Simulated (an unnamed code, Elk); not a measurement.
# ZrS: near-edge spectrum at the S L2,3 edge

```
CELL_PARAMETERS angstrom
0.00000 2.62351 2.62351
2.62351 0.00000 2.62351
2.62351 2.62351 0.00000
ATOMIC_POSITIONS crystal
Zr 0.00000 0.00000 0.00000
S 0.50000 0.50000 0.50000
```

Atom numbers follow the list: Zr1, S2.

Structure from Materials Project entry mp-1925 (possibly hypothetical), not relaxed further.

These are results of Elk 11.2.3 with local patches, DFT, PBE, all-electron APW+lo, Dirac cores, scalar-relativistic bands with second-variational spin-orbit coupling, not measurements.

Sampling and basis: a Γ-centred 10×10×10 k mesh, Fermi–Dirac smearing of 0.272 eV, R·Kmax = 8 on the mean sphere radius, lmax = 10, no spin polarisation; Elk's stock basis has no local orbital for empty d or f shells, so empty levels can lie too high; the unnamed code's LAPW agrees with Elk's plain run of this crystal in finding no gap (where the two part, Elk's levels and gaps are left out); second-variational spin–orbit splittings of p shells run somewhat low.

The S 2p shell is put among the bands by a local orbital, and Im ε is summed over dipole transitions between independent particles: no core hole and no many-body shifts, Lorentzian width 0.27 eV, then smoothed by a Gaussian of σ = 0.45 eV. The mean is that of the xx, yy and zz components. Energies count from the threshold (the core level to the lowest empty state), 152 eV on the Kohn–Sham scale; measured edges lie higher. Transitions from the deeper spin–orbit partner start 1.3 eV higher, and overlap the range shown. Heights depend on the basis, and the smearing of the occupations adds weight just under the threshold. Peak positions grow less certain, by 1 to 2 eV, past some 12 eV over an onset, and fine ripples come from the finite k mesh.

Question: Where do the distinct peaks (prominence of 5 units or more within the range shown) of the orientation-averaged spectrum lie (height, with the largest as 100)?

Answer: 3.4 eV (98), 9.2 eV (70), 13.7 eV (100).

Question: Tabulate the spectrum, scaled to 100 at the maximum of the mean.

Answer: 
| E − threshold (eV) | mean |
| --- | --- |
| -1.4 | 6 |
| -0.7 | 11 |
| 0.0 | 24 |
| 0.8 | 41 |
| 1.5 | 56 |
| 2.2 | 73 |
| 2.9 | 93 |
| 3.6 | 97 |
| 4.3 | 87 |
| 5.0 | 73 |
| 5.7 | 60 |
| 6.5 | 54 |
| 7.2 | 58 |
| 7.9 | 64 |
| 8.6 | 69 |
| 9.3 | 70 |
| 10.0 | 64 |
| 10.7 | 59 |
| 11.4 | 63 |
| 12.2 | 82 |
| 12.9 | 92 |
| 13.6 | 99 |
| 14.3 | 90 |
| 15.0 | 76 |
| 15.7 | 71 |
| 16.4 | 71 |
| 17.1 | 72 |
| 17.8 | 75 |

Wall-clock with 2 atoms in the input: unnamed code, 19 s, on one thread (processor not recorded). Time covers all that its run computed. The unnamed code was a development build.
